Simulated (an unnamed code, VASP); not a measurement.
**ZnCu in VASP and in the unnamed code**

```
Zn Cu
1.0
     2.96756    0.00000    0.00000
     0.00000    2.96756    0.00000
     0.00000    0.00000    2.96756
Zn Cu
1 1
Direct
  0.50000 0.50000 0.50000
  0.00000 0.00000 0.00000
```

The cell comes from a database or a generator and needn't be the stable form of this composition.

Alike in both runs: functional PBE; k mesh 6 × 6 × 6; occupations gaussian, width 0.1 eV; no spin polarisation.

The unnamed code relaxed the structure, and its values are those at the end. VASP's run is a single point on that final structure, the one shown.

|  | VASP | unnamed code |
| --- | --- | --- |
| version | VASP 6.6.1 | unnamed code |
| potentials or method | VASP PAW PBE potentials, release 64 (Zn, Cu) | scalar-relativistic, plane waves, PAW |
| plane-wave cutoff (eV) | 520 | 420 |
| valence electrons in the cell | 23 | 31 |

|  | VASP | unnamed code | unnamed code less VASP |
| --- | --- | --- | --- |
| gap on the k mesh at the Fermi level (eV) | none | none | - |
| pressure (GPa) | 0.7 | 0.2 | -0.51 |

A gap of «none» marks a metal or a gap that the smearing closes. With one functional, cell and mesh, what is left measures potentials, basis and numerics. The two sets of potentials don't hold the same shells in valence.
